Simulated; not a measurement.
# LaCuSeO at fixed geometry

Aim: for LaCuSeO, a database structure at a slightly changed volume, find whether it is a metal or has a gap, how the charge is shared and how far the cell is from equilibrium. The atoms and the cell stay fixed.

Computed, not measured: unnamed code, DFT, PBE, with U_eff = 4.07 eV on Cu d, spin-orbit coupling, plane waves, PAW.

**What was measured.**

“Optimizing accuracy and efficacy in data-driven materials discovery for the solar production of hydrogen”, 2021, arxiv:2102.01154 quotes, for a bulk crystal of LaCuSeO: band gap 2.82 eV.

The results are compared with them further down.

### Step 1. The system as given

The structure is tetragonal, space group P4/nmm (No. 129). The conventional cell has a = 4.099 Å, b = 4.099 Å, c = 8.867 Å, α = 90.00°, β = 90.00°, γ = 90.00°. Cu (site symmetry -4m2) has 4 Se at 2.54 Å and 4 Cu at 2.90 Å as nearest neighbours. La (site symmetry 4mm) is surrounded by 4 O at 2.40 Å. Se (site symmetry 4mm) is surrounded by 4 Cu at 2.54 Å. Around O (site symmetry -4m2) lie 4 La at 2.40 Å.

In its conventional cell, by symmetry (the run takes the cell typed in the input):

```cif
data_structure
_symmetry_space_group_name_H-M 'P4/nmm:1'
_symmetry_Int_Tables_number 129
_cell_length_a 4.0994
_cell_length_b 4.0994
_cell_length_c 8.8672
_cell_angle_alpha 90.000
_cell_angle_beta 90.000
_cell_angle_gamma 90.000
_cell_volume 149.01
loop_
_atom_site_label
_atom_site_type_symbol
_atom_site_symmetry_multiplicity
_atom_site_Wyckoff_symbol
_atom_site_fract_x
_atom_site_fract_y
_atom_site_fract_z
_atom_site_occupancy
Cu1 Cu 2 b 0.50000 0.50000 0.50000 1
La1 La 2 c 0.50000 0.00000 0.13980 1
Se1 Se 2 c 0.50000 0.00000 0.66980 1
O1 O 2 a 0.50000 0.50000 0.00000 1
```

It is a restart: the density comes from an earlier run on this cell. In it: no atom with a moment over 0.3 μB. It was the only state met in 6 starts.

### Step 2. The run

input.yaml

```yaml
crystal:
  lattice:
    - [4.099363, 0.0, 0.0]
    - [0.0, 4.099363, 0.0]
    - [0.0, 0.0, 8.867244]
  atoms:
    - { symbol: Cu, position: [0.25, 0.75, 0.5], spin: 1, spin_axis: [0.0, 0.0, 1.0] }
    - { symbol: Cu, position: [0.75, 0.25, 0.5], spin: 1, spin_axis: [0.0, 0.0, 1.0] }
    - { symbol: La, position: [0.25, 0.25, 0.1398] }
    - { symbol: La, position: [0.75, 0.75, 0.8602] }
    - { symbol: Se, position: [0.25, 0.25, 0.6698] }
    - { symbol: Se, position: [0.75, 0.75, 0.3302] }
    - { symbol: O, position: [0.25, 0.75, 0.0] }
    - { symbol: O, position: [0.75, 0.25, 0.0] }
kpoints:
  mp_grid: { grid: [5, 5, 2], shift: [0.5, 0.5, 0.5] }
  band_path:
    path:
      - [0.0, 0.0, 0.0]
      - [0.0, 0.5, 0.0]
      - [0.5, 0.5, 0.0]
      - [0.0, 0.0, 0.0]
      - [0.0, 0.0, 0.5]
      - [0.0, 0.5, 0.5]
      - [0.5, 0.5, 0.5]
      - [0.0, 0.0, 0.5]
    npoints: 7
magnetization:
  noncollinear: true
  spin_orbit: true
scf:
  occupations: { method: fermi_dirac }
  lower_state_search: "off"
  max_iter: 200
hamiltonian:
  pseudopotentials: { kind: paw_fr }
  xc: pbe
  hubbard:
    projectors: all-electron-ortho-atomic
    sites: [{ species: Cu, l: d, u_eff: 4.07 }]
basis:
  ecutwfc: 420
  fft_grid_basis: typed
output:
  forces: true
  stress: true
  eigenvalues: true
  bader: true
  populations: true
  elf: true
  write_potential: true
  volumetric_format: npy
  dos:
    e_range: [-12, 8]
    de: 0.05
    projected: { site_lists: { Cu: [Cu], La: [La], O: [O], Se: [Se] } }
    method: { smearing: { sigma: 0.1, scheme: gaussian } }
checkpoint:
  read: saved_state
```

The program printed, shortened:

```text
Warning: output.stress: scf.convergence.dr2_threshold = 1e-7 eV (the SCF's general default) is looser than the 8e-10 eV advised for a printed stress (1e-10 eV for each atom of the cell: 8). What an SCF threshold leaves in a stress goes as its square root, and in the free energy as the [...]
Warning: checkpoint.read: basis.xc_grid differs: saved 1, current 2 (points along each axis for each point of the dense box; where the key is left out runs that use forces, runs that use the stress, dielectric runs by a finite field, finite-displacement phonons, runs of [...]
Warning: RAYON_NUM_THREADS=4 ignored (pool sized by the plan → 4); use --threads N
Cu: projections on atomic orbitals take those of the free atom [Ne] 3s2 3p6 3d10 4s1, of charge +0.00 (hamiltonian.pseudopotentials.projection_atoms); the dataset's partial waves leave at most 2.0e-9 of an orbital's norm unspanned inside its sphere
La: projections on atomic orbitals take those of the free atom [Kr 4d10] 4f0 5s2 5p6 5d1 6s2, of charge +0.00 (hamiltonian.pseudopotentials.projection_atoms); the dataset's partial waves leave at most 8.5e-6 of an orbital's norm unspanned inside its sphere
Se: projections on atomic orbitals take those of the free atom [Ar] 3d10 4s2 4p4, of charge +0.00 (hamiltonian.pseudopotentials.projection_atoms); the dataset's partial waves leave at most 1.8e-9 of an orbital's norm unspanned inside its sphere
O: projections on atomic orbitals take those of the free atom [He] 2s2 2p4, of charge +0.00 (hamiltonian.pseudopotentials.projection_atoms); the dataset's partial waves leave at most 1.5e-11 of an orbital's norm unspanned inside its sphere
[...]
Pseudopotentials: kind: paw_fr
Pseudopotential: Cu, paw_fr, valence charge 19, recommended cutoff 420 eV (normal), Cu.paw#standard-fr
[...]
WARN: the starting moments were not kept: the SCF closed with an absolute magnetisation of 3.2e-6 μB, where they sum to 2 μB in size (2 sites). That is at most 0.1 of that sum. Measured as dr2_m measures the in/out step, that magnetisation stands 8.0e-13 eV from none, at or under the [...]
--- Hubbard shell moments (per corrected site; Tr N, ν in electrons; μ in μ_B) ---
  shell 0: Tr N=9.8863  μ_S=(+0.0000, -0.0000, +0.0000)  μ_L=(-0.0000, +0.0000, +0.0000)  μ=(-0.0000, +0.0000, +0.0000)  ν=0.0013 (axis n/a)
  shell 1: Tr N=9.8863  μ_S=(-0.0000, +0.0000, +0.0000)  μ_L=(+0.0000, +0.0000, +0.0000)  μ=(+0.0000, +0.0000, +0.0000)  ν=0.0013 (axis n/a)
--- Forces (eV/Å), atoms counted from 1 ---
  atom   1  Cu     0.00000000     0.00000000     0.00000000
  atom   2  Cu     0.00000000     0.00000000     0.00000000
  atom   3  La     0.00000000     0.00000000    -0.27471602
  atom   4  La     0.00000000     0.00000000     0.27471602
  atom   5  Se     0.00000000     0.00000000     0.00309129
  atom   6  Se     0.00000000     0.00000000    -0.00309129
  atom   7  O      0.00000000     0.00000000     0.00000000
  atom   8  O      0.00000000     0.00000000    -0.00000000
[...]
--- Stress (GPa, compression-positive) ---
       -0.976852       0.000000       0.000000
        0.000000      -0.976852       0.000000
        0.000000       0.000000      -0.169855
  P = ⅓ Tr σ = -0.7079 GPa (-7.079 kbar)
--- Band table (eV; the first three rows and the last of 6) ---
[...]
Occupation matrices written to <dir>
--- Löwdin populations: 8 sites ---
  site symbol       q [e]
     0     Cu     18.4920
     1     Cu     18.4920
     2     La     10.2278
     3     La     10.2278
     4     Se     16.5928
     5     Se     16.5928
     6      O      6.5116
     7      O      6.5116
  spilling = 0.003382 (of n_electrons = 104.000000)
--- Bader charges: 8 sites ---
  site symbol  charge [e]  shift [e]  m_x [muB]  m_y [muB]  m_z [muB]
     0     Cu      0.2639     0.0032     0.0000     0.0000     0.0000
     1     Cu      0.2639     0.0032     0.0000     0.0000     0.0000
     2     La      1.9792     0.0003     0.0000     0.0000     0.0000
     3     La      1.9792     0.0003     0.0000     0.0000     0.0000
     4     Se     -0.9406     0.0032     0.0000     0.0000     0.0000
     5     Se     -0.9406     0.0032     0.0000     0.0000     0.0000
     6      O     -1.3025     0.0003     0.0000     0.0000     0.0000
     7      O     -1.3025     0.0003     0.0000     0.0000     0.0000
  estimated error of the sums over rays = 3.0e-4 e
```

It took 61 s on 4 threads, shared host; peak memory 3 GiB.

### Step 3. Forces on the atoms, stress on the cell

Sizes of the largest forces and where they point against the nearest neighbour:

```tsv
atom	force (eV/Å)	nearest	distance (Å)	direction
La3	0.275	O7	2.40	(others are as near)
La4	0.275	O7	2.40	(others are as near)
```

Principal stresses (compression positive): -0.98, -0.98, -0.17 GPa; their mean, the pressure, is -0.71 GPa.

### Step 4. Band structure

From bands.tsv, levels at the corners of the path, in eV from the valence-band top on the path:

```tsv
point	band 102	band 103	band 104	band 105	band 106	band 107
Γ	-0.14	0.00	0.00	1.81	1.81	1.83
X	-0.87	-0.87	-0.87	2.30	2.30	2.30
M	-2.02	-2.02	-2.02	2.60	2.60	2.60
Γ	-0.14	0.00	0.00	1.81	1.81	1.83
Z	-0.31	-0.14	-0.14	1.92	1.92	2.27
R	-0.83	-0.83	-0.83	2.32	2.32	2.32
A	-2.03	-2.03	-2.03	2.75	2.75	2.75
Z	-0.31	-0.14	-0.14	1.92	1.92	2.27
```

The same bands between the corners:

```
distance (1/Å)  band 104  band 105
          0.00      0.00      1.81
          0.22     -0.15      2.10
          0.44     -0.38      2.30
          0.66     -0.70      2.27
          0.88     -0.92      2.31
          1.09     -1.18      2.33
          1.31     -1.66      2.42
          1.53     -2.02      2.60
          1.84     -1.34      2.38
          2.15     -0.85      2.59
          2.46     -0.20      2.03
          2.67     -0.01      1.83
          2.77     -0.05      1.86
          2.87     -0.11      1.90
          2.97     -0.14      1.92
          3.19     -0.30      2.18
          3.41     -0.51      2.31
          3.63     -0.73      2.31
          3.85     -0.84      2.37
          4.07     -1.23      2.55
          4.28     -1.71      2.66
          4.50     -2.03      2.75
          4.81     -1.41      2.56
          5.12     -0.60      2.48
          5.43     -0.25      2.13
```

### Step 5. States by energy

States per cell by energy window, from dos.tsv and pdos.tsv (Gaussian smearing of 0.1 eV; eV from the Fermi level):

```tsv
from	to	total	Cu d	La d	La f	O p	Se p
-7.0	-6.0	1.49	0.36	0.11	0.00	0.06	0.62
-6.0	-5.0	7.46	3.07	0.46	0.02	0.64	2.56
-5.0	-4.0	16.07	8.36	1.31	0.15	4.24	1.45
-4.0	-3.0	11.14	5.27	0.45	0.23	3.76	0.94
-3.0	-2.0	4.47	1.68	0.16	0.08	0.35	1.96
-2.0	-1.0	3.38	0.92	0.13	0.07	0.15	1.97
-1.0	0.0	0.00	0.00	0.00	0.00	0.00	0.00
0.0	1.0	0.00	0.00	0.00	0.00	0.00	0.00
1.0	2.0	7.41	0.07	1.78	3.78	0.11	0.25
```

The bands computed are complete only to about 2.4 eV above the Fermi level.

### Step 6. Charges

Gathered by element (positive charge: electrons given up): Löwdin charges also hold the electrons that the projection spills.

```tsv
element	atoms	Bader charge (e)	Bader volume (Å³)	Löwdin charge (e)
Cu	2	+0.26	14.6	+0.51
La	2	+1.98	19.9	+0.77
Se	2	-0.94	26.7	-0.59
O	2	-1.30	13.3	-0.51
```

Löwdin charges rest on a small set of atomic orbitals that misses 0.3 % of the electrons, so they need not add up to the cell's charge and can differ from Bader's even in sign.

### Step 7. Real-space fields

Maps in the plane spanned by a and b at height 0.500 along c (axes of the input's cell), one cell: a runs left to right (12 points from zero), b bottom to top (12 points), 90° apart. Inside the augmentation spheres the fields are the smooth ones. The potential's zero is the program's own.

Valence density. Values in e/Å³, 12 rows by 12 columns:
```
 0.18  0.38  1.29  2.23  1.29  0.38  0.18  0.15  0.15  0.16  0.15  0.15
 0.26  1.29  9.30 23.60  9.30  1.29  0.26  0.15  0.14  0.14  0.14  0.15
 0.31  2.23 23.60 70.40 23.60  2.23  0.31  0.16  0.14  0.14  0.14  0.16
 0.26  1.29  9.30 23.60  9.30  1.29  0.26  0.15  0.14  0.14  0.14  0.15
 0.18  0.38  1.29  2.23  1.29  0.38  0.18  0.15  0.15  0.16  0.15  0.15
 0.15  0.18  0.26  0.31  0.26  0.18  0.15  0.18  0.26  0.31  0.26  0.18
 0.18  0.15  0.15  0.16  0.15  0.15  0.18  0.38  1.29  2.23  1.29  0.38
 0.26  0.15  0.14  0.14  0.14  0.15  0.26  1.29  9.30 23.60  9.30  1.29
 0.31  0.16  0.14  0.14  0.14  0.16  0.31  2.23 23.60 70.40 23.60  2.23
 0.26  0.15  0.14  0.14  0.14  0.15  0.26  1.29  9.30 23.60  9.30  1.29
 0.18  0.15  0.15  0.16  0.15  0.15  0.18  0.38  1.29  2.23  1.29  0.38
 0.15  0.18  0.26  0.31  0.26  0.18  0.15  0.18  0.26  0.31  0.26  0.18
```

Electrostatic energy of an electron. Ten even steps from '0' (-41.10 eV) to '9' (14.20 eV):
```
985358999999
950005999999
830003899999
950005999999
985358999999
999899999899
999999985358
999999950005
899999830003
999999950005
999999985358
999899999899
```

Atoms within 0.2 Å of the plane, in fractions of a and b: Cu at (0.25, 0.75), Cu at (0.75, 0.25).

Along short contacts, where the density is least:

```tsv
contact	length (Å)	minimum at (fraction)	density (e/Å³)
La3–O7	2.395	0.55	0.436
Cu1–Se5	2.543	0.45	0.343
Cu1–Cu2	2.899	0.50	0.155
```

```
fraction  La3–O7  Cu1–Se5  Cu1–Cu2
     0.2    1.65     7.74     4.67
     0.3    1.52      1.3    0.643
     0.4    0.91    0.384    0.211
     0.5   0.479    0.362    0.155
     0.6   0.512    0.571    0.211
     0.7    1.16     1.19    0.643
     0.8    3.35      5.6     4.67
```

(Smooth valence density in e/Å³ at fractions of each contact.)

### Step 8. What came out

```
           quantity                                    value
      largest force                         0.275 eV/Å on La
           pressure                                 -0.7 GPa
gap (mesh and path)                          1.81 eV, direct
      Bader charges  Cu +0.26, La +1.98, Se -0.94, O -1.30 e
            moments                                     none
```

In words: It is gapped: 1.81 eV, direct at the points sampled. By Bader's partition La gives up most (+1.98 e) and O takes most (-1.30 e). At -0.7 GPa the cell is stretched and would shrink. No moment forms.

Measured gap of LaCuSeO: 2.82 eV (quoted in “Optimizing accuracy and efficacy in data-driven materials discovery for the solar production of hydrogen”, 2021, arxiv:2102.01154). This calculation gives 1.81 eV (-36.0 %). The calculation is for zero temperature, with spin-orbit coupling, at a pressure of -0.7 GPa, and reads a Kohn-Sham gap on the points sampled.

Caveats: the mesh misses a band edge that the path finds; the SCF threshold is loose for a stress.
